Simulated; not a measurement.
CaC2 (I4/mmm) from a database structure, relaxed with r2SCAN: space group I4/mmm (No. 139), tetragonal; conventional cell a = 3.867 Å, c = 6.393 Å, 15.93 Å³ an atom. Around Ca lie 10 C at 2.57–2.80 Å; around C lie 1 C at 1.25 Å and 5 Ca at 2.57–2.80 Å. One-shot G0W0@r2SCAN in a plane-wave code on a 6×6×6 mesh (contour deformation, no spin-orbit coupling), from an r2SCAN gap of 1.660 eV over the mesh points (the G0W0 gap is indirect on the mesh); the number N of bands summed and the screening cutoff rise together. Spin-unpolarised throughout; all numbers are computed.

```csv
N,cutoff (eV),1000/N,G0W0 gap (eV)
86,80,11.628,3.225
188,140,5.319,3.384
```

Q: Lay a straight line in 1000/N through these rows.

A: The slope is -0.0252 eV per unit of 1000/N and the intercept 3.518 eV.

Q: Predict the gap at N = 339 (210 eV).

A: 3.518 + (-0.0252) × 2.950 = 3.444 eV; the run gives 3.476 eV, +0.032 eV from the line.

Q: With that run's result added, what limit do the last two rows suggest?

A: Their slope is (3.476 − 3.384)/(2.950 − 5.319) = -0.0388, which meets 1/N = 0 at 3.59 eV, against 3.518 eV from the first line. The slope steepens, so 1/N isn't yet asymptotic and the true limit probably lies higher still; the k mesh isn't extrapolated.

Run times: 3 timed runs behind this (inputs of 3 atoms) needed 42 s to 7.3 min of wall time each, on 2 threads of Intel Xeon 6975P-C (Granite Rapids). Launch command: `dft run input.yaml --threads 2 --pin off --max-ram 3686MiB --backend cpu --events-out ev --progress --plain --runs-dir out`. The hosts were shared, so the times are rough. The program was a development build.
